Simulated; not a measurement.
NiPt: the effect of starting spin order

The system is NiPt.

```
Pt Ni
1.0
     2.70994    0.00000    0.00000
     0.00000    2.70994    0.00000
     0.00000    0.00000    3.57832
Pt Ni
1 1
Direct
  0.00000 0.00000 0.00000
  0.50000 0.50000 0.50000
```

The cell comes from a database or a generator and needn't be the stable form of this composition.

Alike in all runs:

| Property | Result |
| --- | --- |
| Program | unnamed code |
| Task | single point |
| Functional | PBE |
| Potentials or basis | built-in PAW |
| Cutoff | 420 eV (not typed: the program's choice for these potentials) |
| k mesh | 10 × 10 × 8 |
| Occupations | fermi-dirac, width 0.05 eV |

```tsv
starting spin order	spin	starting moments	energy over the lowest run (meV/atom)	final net moment (μB)	final largest site moment (μB)
spin off	no spin polarisation	-	?	?	?
fm	collinear spin, ferromagnetic start	[0.0, 1.0] μB	0.0	1.11	0.77
random	collinear spin, random start	[0.0, 0.81] μB	0.0	1.11	0.77
ferromagnetic start, larger moments	collinear spin, ferromagnetic start	[0.0, 2.5] μB	0.0	1.11	0.77
```

Problem. What does the run with starting spin order spin off give?

Solution. Energy over the lowest run 18.7 meV/atom; final net moment 0.00 μB; final largest site moment 0.00 μB.

Run times: 4 timed runs behind this (PBE single point; inputs of 2 atoms) took 3.3 to 9.2 s of wall time each, on 2 threads of Arm Neoverse V1 or Intel Xeon Platinum 8259CL (Skylake/Cascade Lake). Launch command: `dft run input.yaml --threads 2 --pin off --max-ram 5632MiB --backend cpu --events-out ev --progress --plain --runs-dir out`. The hosts were shared, so the times are rough. The program was a development build.
